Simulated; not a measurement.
# SnSb: a hydrostatic pressure series

The task here is to estimate one member of a computed series from the others.

Method: DFT PBE, scalar-relativistic, plane waves, PAW.

1 further run of the same task is left out (set aside as unsound or not needed).

**The starting structure**

The structure is trigonal, space group R-3m (No. 166). The conventional cell has a = 4.371 Å, b = 4.371 Å, c = 10.739 Å, α = 90.00°, β = 90.00°, γ = 120.00°. Around Sn (site symmetry -3m) lie 6 Sb at 3.09 Å. Sb (site symmetry -3m) has 6 Sn at 3.09 Å as nearest neighbours.

Coordinates:

```
CELL_PARAMETERS angstrom
2.18574 1.26194 3.57976
-2.18574 1.26194 3.57976
0.00000 -2.52387 3.57976
ATOMIC_POSITIONS crystal
Sn 0.00000 0.00000 0.00000
Sb 0.50000 0.50000 0.50000
```

This cell was relaxed beforehand with the same method: volume 29.62 Å³/atom, gap on the mesh none (metal).

Set-up of the first run:

File input.yaml:

```yaml
crystal:
  lattice:
    - [2.2064890064, 1.2739170218, 3.6137490027]
    - [-2.2064890064, 1.2739170218, 3.6137490027]
    - [0.0, -2.5478340436, 3.6137490027]
  atoms:
    - { symbol: Sn, position: [0.0, 0.0, 0.0] }
    - { symbol: Sb, position: [0.5, 0.5, 0.5] }
basis:
  ecutwfc: 420
kpoints:
  mp_grid: { grid: [12, 12, 12] }
hamiltonian:
  xc: pbe
scf:
  occupations: { method: gaussian, width: 0.1 }
output:
  forces: true
  stress: true
  eigenvalues: true
relax:
  adjacent_minimum: "off"
  f_tol: 0.008
  max_steps: 50
  cell: { stress_tol: 0.08, p_target: -3.0 }
```

Among the steps run: Target pressure -3 GPa; Relaxing at 3 GPa; Relaxing at 8 GPa; Target pressure 15 GPa; Target pressure 30 GPa; Target pressure 60 GPa.

One of the session's tables, all rows but one given; the rest of the session is left out.

It belongs to the step «Volume, cell and gap against pressure». Lengths are those of the vectors of the cell that was run:

| P (GPa) | V (Å³/atom) | a (Å) | b (Å) | c (Å) | ΔH (eV/atom) |
| --- | --- | --- | --- | --- | --- |
| -3 | 31.80 | 4.482 | 4.482 | 4.482 | -0.573 |
| 0 | 29.62 | 4.380 | 4.380 | 4.380 | 0.000 |
| 3 | 28.15 | 4.304 | 4.304 | 4.304 | 0.540 |
| 8 | ? | ? | ? | ? | ? |
| 15 | 24.58 | 4.112 | 4.112 | 4.112 | 2.498 |
| 30 | 22.15 | 3.972 | 3.972 | 3.972 | 4.673 |
| 60 | 19.42 | 3.802 | 3.802 | 3.802 | 8.538 |

Estimate the missing values for P (GPa) = 8.

Worked estimate for «V (Å³/atom)». A straight line through the neighbours (3, 28.15) and (15, 24.58) gives 28.15 + (24.58 − 28.15) × (8 − 3) / (15 − 3) = 26.66; a parabola fitted to 4 rows on both sides gives 26.52.

The run gave: V (Å³/atom): 26.35; a (Å): 4.209; b (Å): 4.209; c (Å): 4.209; ΔH (eV/atom): 1.388. In «V (Å³/atom)» the line misses by +0.31 and the parabola by +0.17.

ΔH is E + PV over the energy at zero pressure; a, b and c are the vectors of the computed cell. 

Caveats from the session: Other structures may take over in this range; these runs cannot find them.

Cost: 7 timed runs behind this (inputs of 2 atoms) needed 55 s to 2.5 min of wall time each (median 79 s), on one thread of Arm Neoverse V1 (where recorded). Among them: PBE cell relaxation, 55 s. Some hosts were shared with other jobs. The program was a development build.
